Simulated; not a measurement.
# Ir (Iridium): a relaxation

The task, for Ir (Iridium): find the bulk's equilibrium cell.

The COD entry's cell or inner coordinates are ideal or old and differ from later refinements, so a difference from it is no clean test against experiment.

Program: an electronic-structure code. Level of theory: DFT LDA, scalar-relativistic, plane waves, PAW. These are calculated values, not measurements.

1 further run of the same task is left out (set aside as unsound or not needed).

**1. The structure to begin with**

The structure is cubic, space group Fm-3m (No. 225). Conventional cell: a = 3.831 Å, b = 3.831 Å, c = 3.831 Å, α = 90.00°, β = 90.00°, γ = 90.00°. Ir (site symmetry m-3m) has 12 Ir at 2.71 Å as nearest neighbours.

Structure file:

```cif
data_structure
_symmetry_space_group_name_H-M 'P 1'
_symmetry_Int_Tables_number 1
_cell_length_a 2.7091
_cell_length_b 2.7091
_cell_length_c 2.7091
_cell_angle_alpha 60.000
_cell_angle_beta 60.000
_cell_angle_gamma 60.000
_cell_volume 14.06
loop_
_atom_site_label
_atom_site_type_symbol
_atom_site_fract_x
_atom_site_fract_y
_atom_site_fract_z
_atom_site_occupancy
Ir1 Ir 0.00000 0.00000 0.00000 1
```

Source of the structure: the Crystallography Open Database.

(A quick probe on a coarse mesh, which set the mesh and smearing, is not shown.)

**3. The relaxation**

input.yaml

```yaml
crystal:
  lattice:
    - [0.0, 1.9156, 1.9156]
    - [1.9156, 0.0, 1.9156]
    - [1.9156, 1.9156, 0.0]
  atoms:
    - { symbol: Ir, position: [0.0, 0.0, 0.0] }
basis:
  ecutwfc: 420
kpoints:
  mp_grid: { grid: [18, 18, 18] }
hamiltonian:
  xc: lda
scf:
  occupations: { method: gaussian, width: 0.1 }
output:
  forces: true
  stress: true
  eigenvalues: true
  write_density: true
  write_potential: true
  elf: true
  volumetric_format: npy
relax:
  adjacent_minimum: "off"
  f_tol: 0.005
  max_steps: 80
  cell: { stress_tol: 0.05 }
```

Launch:

```sh
dft run input.yaml --threads 1 --pin off --max-ram 2560MiB --backend cpu --events-out ev --progress --plain --runs-dir out
```

Before running it: what results should come out? Wanted: bulk: relaxed cell; bulk: volume.

**Answer**, as computed:

| quantity | value |
| --- | --- |
| bulk: relaxed cell (conventional) | a = 3.811 Å, b = 3.811 Å, c = 3.811 Å, α = 90.00°, β = 90.00°, γ = 90.00° |
| bulk: space group (0.01 Å) | Fm-3m (No. 225) |
| bulk: volume | 13.84 Å³/atom |

The bulk cell shrank by 1.6 % in volume on relaxing. LDA usually gives cells that are too small. Measured lattice constant a of Ir: 3.837 Å (powder; “Phase stability and electronic structure of iridium metal at the megabar range”, 2019, pmc:6586894). This calculation gives 3.811 Å (-0.7 %). 2 values of this kind are on record in papers (3.837 to 3.838 Å); this one was drawn at random among those near their median, those with a stated uncertainty first. That is the cell relaxed with LDA, without thermal expansion or zero-point motion. The runs treat Ir without spin-orbit coupling.

**Sources of the measured values.**

Iridium (fcc metal, Fm-3m): electronic spectra and dielectric response

Iridium is a face-centred cubic metal held together largely by a broad, partly filled 5d band that crosses the Fermi level, so its low-energy optical response joins free-carrier and interband parts. Reflectivity of a sputtered polycrystalline film on oxidised silicon at room temperature, analysed by Kramers–Kronig transformation and Drude–Lorentz fitting, gives a bound-charge dielectric constant at zero frequency of 48 ± 10 [3]. This excludes the Drude term and corresponds to the interband part of a calculated response. Because the crystal is cubic, the film gives the same optical information as a single crystal [3]. The interband absorption peaks include those at 1.0, 1.9, 3.1 and 4.2 eV; they are assigned to transitions from occupied to empty 5d bands with the help of a calculated density of states [3].

Valence-band photoemission on iridium powder places the d-band centre at −3.99 eV relative to the Fermi level [4]. The spectrum samples occupied states only, so a centre taken over the whole d band would lie higher.

The empty 5d states appear at the L₃ edge. The fitted white-line maximum of a powder at room temperature is at 11218.1 ± 0.1 eV [1], while the first derivative for a metal foil gives a threshold of 11215.8 eV [2]. The two mark different points of the edge and need not coincide.

For the metallic component of the 4f₇/₂ and 4f₅/₂ core levels, photoemission gives about 61.0 and 64.0 eV in an anodised Ir(Ni) film on glassy carbon [5], and 60.8 and 63.8 eV in a partly oxidised film grown by atomic layer deposition on NiO/Ni/ZrO₂/n-Si [6]. The spin-orbit splitting is 3.0 eV in both.

Sources

[1] "Spin-Orbit Coupling in Iridium-Based 5d Compounds Probed by X-ray Absorption Spectroscopy" (2012, arXiv:1205.6540)
[2] "Iridium Single Atoms to Nanoparticles: Nurturing the Local Synergy with Cobalt‐Oxide Supported Palladium Nanoparticles for Oxygen Reduction Reaction" (2024, doi:10.1002/advs.202404076)
[3] "Dielectric constants of Ir, Ru, Pt, and IrO2: Contributions from bound charges" (2006, arXiv:cond-mat/0607027)
[4] "Sub-10-nm-sized Au@AuxIr1−x metal-core/alloy-shell nanoparticles as highly durable catalysts for acidic water splitting" (2024, doi:10.1093/nsr/nwae056)
[5] "Oxygen Evolution Reaction at IrO2/Ir(Ni) Film Electrodes Prepared by Galvanic Replacement and Anodization: Effect of Precursor Ni Film Thickness" (2019, doi:10.3390/molecules24112095)
[6] "Atomically dispersed iridium catalysts on silicon photoanode for efficient photoelectrochemical water splitting" (2023, doi:10.1038/s41467-023-36335-0)

“Phase stability and electronic structure of iridium metal at the megabar range”, 2019, pmc:6586894 reports, for a powder of Ir: lattice constant a 3.837 ± 0.001 Å.

Wall-clock times: LDA single point, 1.4 s on one thread of Arm Neoverse V2; LDA cell relaxation, 8.6 s on one thread of Arm Neoverse V2; LDA relaxation (4 atoms), 59 s on one thread of Arm Neoverse V1. Each time covers all that its run computed. The hosts were shared, and the program was a development build.
